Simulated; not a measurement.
The system is EuCd2Sb2.

```xyz
5
Lattice="4.7439 0.0000 0.0000 -2.3720 4.1084 0.0000 0.0000 0.0000 7.7045" Properties=species:S:1:pos:R:3 pbc="T T T"
Eu    0.0000    0.0000    0.0000
Sb    0.0000    2.7389    1.8921
Sb    2.3720    1.3695    5.8124
Cd    0.0000    2.7389    4.8900
Cd    2.3720    1.3695    2.8145
```

The cell is a database's computed one.

Base run:

```yaml
Program: an electronic-structure code
Functional: LDA
Potentials_or_basis: built-in PAW
Cutoff: 420 eV
Density_cutoff: 1680 eV
k_mesh: 5 × 5 × 3
Occupations: fermi-dirac, width 0.05 eV
Spin: non-collinear spin, ferromagnetic start, spin-orbit coupling
Starting_moments: "[[4.041, 4.041, 4.041], [0.0, 0.0, 0.0], [0.0, 0.0, 0.0], [0.0, 0.0, 0.0], [0.0, 0.0, 0.0]] μB"
```

Its results: band gap on the k mesh none (metal or under the smearing width); pressure -3.9 GPa; net moment 6.90 μB per cell; largest force 0.056 eV/Å.

The run is repeated on the same cell with these changes: functional from LDA to PBEsol. What comes out?

Band gap on the k mesh none (metal or under the smearing width); pressure -2.1 GPa; net moment 6.90 μB per cell; largest force 0.022 eV/Å.

PBEsol binds less tightly than LDA, so the same cell stands under more pressure.

Caveats: a cell with one magnetic atom can't hold antiferromagnetic order, which such compounds often take; without U or exact exchange the f levels are misplaced, which can close gaps and shift moments and volumes; the PAW data sets come from PBE, with cores solved anew for the run's functional, which leaves a small shift of forces and pressure.

Not every run made on this cell is shown here.

Wall-clock times with 5 atoms in the input: PBEsol band structure with spin-orbit coupling, 6 min on 2 threads of Intel Xeon 6975P-C (Granite Rapids); LDA band structure with spin-orbit coupling, 6.9 min on 2 threads of AMD EPYC 9R14 (Zen 4). Launch command: `dft run input.yaml --threads 2 --pin off --max-ram 5632MiB --backend cpu --events-out ev --progress --plain --runs-dir out`. Each time covers all that its run computed. The hosts were shared with other jobs. The program was a development build.
